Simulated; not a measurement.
**Calculated gradients and hyperfine constants around a point defect for Cu2O with Mn replacing Cu**

Defect: Mn replacing Cu, cell charge +1, 24 atoms; a supercell of Cu2O (cuprite type, Pn-3m) built from a structure deposited in the COD (the entry's cell lengths or inner coordinates differ somewhat from later room-temperature determinations), with all atoms left at the host's positions.

Space group R-3m:H (No. 166); a = 12.0491, c = 7.3785 Å, γ = 120.00°.

| site | Wyckoff | site symmetry | x | y | z |
| --- | --- | --- | --- | --- | --- |
| Mn | 3a | -3m | 0.0000 | 0.0000 | 0.0000 |
| Cu2 | 9e | .2/m | 0.6667 | 0.8333 | 0.3333 |
| Cu5 | 18h | .m | 0.9167 | 0.0833 | 0.3333 |
| Cu6 | 18f | .2 | 0.2500 | 0.2500 | 0.0000 |
| O17 | 6c | 3m | 0.0000 | 0.0000 | 0.7500 |
| O18 | 18h | .m | 0.6667 | 0.8333 | 0.0833 |

One atom of each set is listed; the run and its k-mesh use a cell of 24 atoms with edges of 7.38, 7.38, 7.38 Å.

The numbers come from a DFT calculation (PBE, plane waves and PAW, scalar-relativistic, collinear spin, 420 eV cutoff, Γ-centred 3×3×3 k-points, Fermi–Dirac smearing 0.01 eV, cell charge +1). Start moments as typed (μB): 5 on each Mn, none on the rest.

C_Q = eQV_zz/h, which is 24.18 MHz for Q = 1 b and V_zz = 10²¹ V/m²; η = (V_xx − V_yy)/V_zz.

Moments used: Q(55Mn) = 330.0 mb; Q(17O) = -25.58 mb; Q(63Cu) = -220.0 mb.

A_iso = (2μ₀/3) g_e μB g_N μN ρ_s(0)/(2S h), the Fermi-contact part, from the all-electron spin density at the nucleus; none is given for heavy atoms that carry spin.

The last gradient column comes from a run on the pure host: its own cell of 6 atoms at the same lattice, PBE, 8×8×8 k-points, atoms as given. Small differences can come from the two k-meshes. Its pressure is 3 GPa.

(1) What gradients do the nuclei at and around the defect feel?

## Answers

(1) The cell carries 5 unpaired electrons (S = 5/2).

```
site  atoms alike  distance (Å)  V_zz (10²¹ V/m²)     η  C_Q (MHz)  V_zz (η) in the pure host  m (μB)   A_iso (MHz)
  Mn            1          0.00            -17.13  0.00       -137            Cu -5.30 (0.00)    3.30  137.1 (55Mn)
 O17            2          1.84             -2.13  0.00       1.32                       0.00    0.03     1.4 (17O)
 Cu5            6          3.01             -4.82  0.13       25.6               -5.30 (0.00)    0.03   21.8 (63Cu)
 Cu6            6          3.01             -4.77  0.52       25.4               -5.30 (0.00)    0.06  -15.1 (63Cu)
 O18            6          3.53              0.42  0.26     -0.259                       0.00    0.02    -1.4 (17O)
 Cu2            3          4.26             -5.01  0.02       26.7               -5.30 (0.00)    0.01    0.0 (63Cu)
```

Against the pure host, among the host's own atoms, the gradient tensor moves most on O17 at 1.84 Å, by 2.13 along its most changed direction (V_zz from 0.00 to -2.13); on Cu2, the farthest listed (4.26 Å), it moves by 0.32.

The impurity has 2 O at 1.84 Å, angle 180°.

The defect repeats with the cell of 24 atoms, so it feels its images. Cu2 lies about as near to a second image as to the first, so V_zz and η there (zeros too) aren't those beside a lone defect. A uniform background compensates the cell's charge. Semilocal functionals underestimate gradients at Cu(I) with two or three neighbours, in Cu₂O by a fifth to nearly a half. With a gap of 0.4 eV on this mesh, small gradients can still move by 0.1 × 10²¹ V/m² or more as the k-mesh gets denser. The neighbours have not yet relaxed around the defect (largest force 0.64 eV/Å), and relaxing can change the values around it severalfold. Semilocal functionals spread defect spins too far and underestimate core polarisation. Measured constants also hold orbital terms, which on transition-metal ions can be as large as the contact part and opposite in sign.

Run times: of two timed runs behind this (inputs of 6 to 24 atoms), the shorter took 19 s of wall time and the longer 24 s, on 1 to 4 threads of Arm Neoverse N1 or Intel Xeon 6975P-C (Granite Rapids). Launch command of the longer: `dft run input.yaml --threads 1 --pin off --max-ram 3072MiB --backend cpu --events-out ev --progress --plain --runs-dir out`. The machines were shared, so the times are rough. The program was a development build.
